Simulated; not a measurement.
Write the native input for the program that does the following.

- Task: elastic constants
- Functional: PBEsol
- Potentials or basis: built-in PAW
- Cutoff: 420 eV (not typed: the program's choice for these potentials)
- k mesh: 6 × 6 × 6
- Occupations: fermi-dirac, width 0.05 eV
- Spin: no spin polarisation
- Atoms under strain: clamped

The system is Cu3Pd.

```
Pd Cu
1.0
     3.69700    0.00000    0.00000
     0.00000    3.69700    0.00000
     0.00000    0.00000    3.65900
Pd Cu
1 3
Cartesian
  0.0000 0.0000 0.0000
  1.8485 1.8485 0.0000
  1.8485 0.0000 1.8295
  0.0000 1.8485 1.8295
```

One way to write it, as run:

input.yaml

```yaml
crystal:
  lattice:
    - [3.697, 0.0, 0.0]
    - [0.0, 3.697, 0.0]
    - [0.0, 0.0, 3.659]
  atoms:
    - { symbol: Pd, position: [0.0, 0.0, 0.0] }
    - { symbol: Cu, position: [0.5, 0.5, 0.0] }
    - { symbol: Cu, position: [0.5, 0.0, 0.5] }
    - { symbol: Cu, position: [0.0, 0.5, 0.5] }
hamiltonian:
  xc: pbesol
  pseudopotentials: { kind: paw }
kpoints:
  mp_grid: { grid: [6, 6, 6] }
scf:
  occupations: { method: fermi_dirac, width: 0.05 }
output:
  forces: true
  stress: true
elastic:
  mode: clamped_ion
  stencil: two_point
```

Potentials or basis: built-in PAW.

Run with:

```console
$ dft run input.yaml --threads 2 --pin off --max-ram 5632MiB --backend cpu --events-out ev --progress --plain --runs-dir out
```

It gave:

| Quantity | Value |
| --- | --- |
| Pressure | -4.3 GPa |
| Band gap on the k mesh | none (metal or under the smearing width) |
| Voigt bulk modulus | 155 GPa |

Caveat: the cell is more than 3 GPa from zero pressure, which shifts response properties; elastic constants of metals need much finer meshes, so these are rough; the PAW data sets come from PBE, with cores solved anew for the run's functional, which leaves a small shift of forces and pressure.

Run time: 45 s on 2 threads of Arm Neoverse V1, with other jobs on the host, peak memory 0.45 GiB.
